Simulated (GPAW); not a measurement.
SnSb (Stistaite):

```
Sb Sn
1.0
     2.15341    1.24327    3.57375
    -2.15341    1.24327    3.57375
     0.00000   -2.48655    3.57375
Sb Sn
1 1
Direct
  0.50000 0.50000 0.50000
  0.00000 0.00000 0.00000
```

```yaml
Program: GPAW 26.7.0
Task: relaxation of cell and atoms
Functional: BLYP
Potentials_or_basis: PAW data sets generated in the run's folder for this functional
Cutoff: 600 eV
Basis: pw
k_mesh: 5 × 5 × 5
Occupations: fermi-dirac, width 0.05 eV
Spin: no spin polarisation
```

At the start: pressure 5.6 GPa; volume 28.70 Å³/atom.

Question: How do energy, volume and symmetry change on relaxing?

Answer: Over 13 steps the energy falls by 52.4 meV/atom and the volume is 32.14 Å³/atom (+12.0 %); space group Fm-3m (No. 225, to 0.05 Å).

The path:
```csv
step,energy change (eV),largest force (eV/Å),pressure (GPa),volume (Å³)
1,0.0000,0.0000,5.55,57.41
2,-0.0274,0.0000,4.62,58.27
3,-0.0662,0.0000,3.07,59.90
4,-0.0964,0.0000,1.33,62.10
5,-0.1042,0.0000,-0.24,64.63
6,-0.1042,0.0000,-0.24,64.62
7,-0.1043,0.0000,-0.22,64.60
8,-0.1044,0.0000,-0.20,64.56
9,-0.1045,0.0000,-0.18,64.52
10,-0.1046,0.0000,-0.15,64.47
11,-0.1047,0.0000,-0.12,64.41
12,-0.1047,0.0000,-0.08,64.34
13,-0.1048,0.0000,-0.04,64.27
```

Final structure:
```yaml
crystal:
  lattice:
    - [2.24410, 1.29563, 3.68418]
    - [-2.24410, 1.29563, 3.68418]
    - [0.00000, -2.59126, 3.68418]
  atoms:
    - { symbol: Sb, position: [0.50000, 0.50000, 0.50000] }
    - { symbol: Sn, position: [0.00000, 0.00000, 0.00000] }
```

Caveat: the real-space grid changes only in steps as the cell moves; the volume moved by +12 % from the deposited cell, more than functionals usually miss.
